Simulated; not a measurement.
**HfRu: properties at the relaxed cell**

One table from this session's results is given with a row withheld; the runs are named, their logs left out.

Computed with an electronic-structure code (DFT PBE, scalar-relativistic, plane waves, PAW, unless a step's input says otherwise).

1 further run of the same task is left out (set aside as unsound or not needed).

**The starting structure**

It takes space group Pm-3m (No. 221, cubic). The conventional cell has a = 3.248 Å, b = 3.248 Å, c = 3.248 Å, α = 90.00°, β = 90.00°, γ = 90.00°. Hf (site symmetry m-3m) has 8 Ru at 2.81 Å as nearest neighbours. Ru (site symmetry m-3m) is surrounded by 8 Hf at 2.81 Å.

Structure file:

```xyz
2
Lattice="3.2481 0.0000 0.0000 0.0000 3.2481 0.0000 0.0000 0.0000 3.2481" Properties=species:S:1:pos:R:3 pbc="T T T"
Hf    0.0000    0.0000    0.0000
Ru    1.6241    1.6241    1.6241
```

This cell was relaxed beforehand with the same method: volume 17.13 Å³/atom, gap on the mesh none (metal).

The first run:

input.yaml reads:

```yaml
crystal:
  lattice:
    - [3.2481236017, 0.0, 0.0]
    - [0.0, 3.2481236017, 0.0]
    - [0.0, 0.0, 3.2481236017]
  atoms:
    - { symbol: Hf, position: [0.0, 0.0, 0.0] }
    - { symbol: Ru, position: [0.5, 0.5, 0.5] }
basis:
  ecutwfc: 420
kpoints:
  mp_grid: { grid: [14, 14, 14] }
  band_path:
    path:
      - [[0.0, 0.0, 0.0], [0.0, 0.5, 0.0], [0.5, 0.5, 0.0], [0.0, 0.0, 0.0], [0.5, 0.5, 0.5], [0.0, 0.5, 0.0]]
      - [[0.5, 0.5, 0.5], [0.5, 0.5, 0.0]]
    npoints: 14
hamiltonian:
  xc: pbe
scf:
  occupations: { method: gaussian, width: 0.1 }
  n_extra_bands: 6
output:
  forces: true
  stress: true
  eigenvalues: true
  populations: true
  dos: { projected: true, de: 0.02, nscf_kmesh: { grid: [21, 21, 21] } }
  bader: true
  write_density: true
  write_potential: true
  elf: true
  volumetric_format: npy
```

Started as:

```console
$ dft run input.yaml --threads 1 --pin off --max-ram 2560MiB --backend cpu --events-out ev --progress --plain --runs-dir out
```

Among the steps run: Bands, states and charges; The cell under PBEsol; Relaxing with LDA; Relaxing with PBE+D3(BJ).

One table of the session follows, with a row left open; its other results are not shown here.

It belongs to the step «One structure, several functionals». 

| functional | a (Å) | b (Å) | c (Å) | volume (Å³/atom) |
| --- | --- | --- | --- | --- |
| PBE | 3.248 | 3.248 | 3.248 | 17.13 |
| PBEsol | 3.209 | 3.209 | 3.209 | 16.52 |
| LDA | ? | ? | ? | ? |
| PBE+D3(BJ) | 3.219 | 3.219 | 3.219 | 16.67 |

Estimate the missing values for LDA.

The run gave: a (Å): 3.182; b (Å): 3.182; c (Å): 3.182; volume (Å³/atom): 16.11. In the column «a (Å)» it is the lowest.

Wall-clock times with 2 atoms in the input, where recorded: PBE single point, 25 s; PBE cell relaxation, 31 s; PBE+D3(BJ) cell relaxation, 37 s; LDA cell relaxation, 38 s; PBEsol cell relaxation, 39 s; PBE single point with spin-orbit coupling, 79 s. They ran on one thread of Arm Neoverse V1 (where recorded). The times give a sense of scale, and aren't a controlled comparison. Some hosts were shared with other jobs. The program was a development build.
